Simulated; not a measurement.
## YSi under changes of volume

One of the cells (21.708 Å³/atom); the others are scaled copies at fixed shape and fractional positions:

```xyz
4
Lattice="2.1433 -5.2838 0.0000 2.1433 5.2838 0.0000 0.0000 0.0000 3.8337" Properties=species:S:1:pos:R:3 pbc="T T T"
Y     2.1433   -3.7977    0.9584
Y     2.1433    3.7977    2.8752
Si    2.1433   -0.7981    0.9584
Si    2.1433    0.7981    2.8752
```

The cell is a database's computed one.

```yaml
Program: an electronic-structure code
Functional: BLYP
Potentials_or_basis: built-in PAW
Cutoff: "420 eV (not typed: the program's choice for these potentials)"
k_mesh: 7 × 7 × 7
Occupations: fermi-dirac, width 0.05 eV
Spin: no spin polarisation
```

```tsv
volume (Å³/atom)	energy over the lowest point (meV/atom)	pressure (GPa)	largest force (eV/Å)
20.405	62.48	10.1	0.233
20.839	?	?	?
21.273	20.88	5.4	0.217
21.708	8.94	3.4	0.212
22.142	2.14	1.6	0.208
22.576	0.00	0.0	0.206
23.010	2.07	-1.5	0.204
```

What does the run at 20.839 Å³/atom give?

Energy over the lowest point 38.53 meV/atom; pressure 7.6 GPa; largest force 0.224 eV/Å.

Worked out: A Birch-Murnaghan fit of order 3 (a polynomial in V^(-2/3)) to the other rows has its minimum at 22.57 Å³/atom with B0 = V·E''(V) = 81 GPa and B' = 4.2 at fixed shape and positions, which overstates the stiffness. It gives 38.53 meV/atom at 20.839 Å³/atom, against the run's 38.53, and -dE/dV = 7.6 GPa, against 7.6.

Energies are extrapolated to zero smearing.

Caveats: the PAW data sets come from PBE, with cores solved anew for the run's functional, which leaves a small shift of forces and pressure.

Cost: 7 timed runs behind this (BLYP single point; inputs of 4 atoms) took 6.3 to 8.4 s of wall time each (median 8 s), on 2 threads of Intel Xeon at 2.5 GHz (Skylake/Cascade Lake). Launch command: `dft run input.yaml --threads 2 --pin off --max-ram 5120MiB --backend cpu --events-out ev --progress --plain --runs-dir out`. The hosts were shared, so the times are rough. The program was a development build.
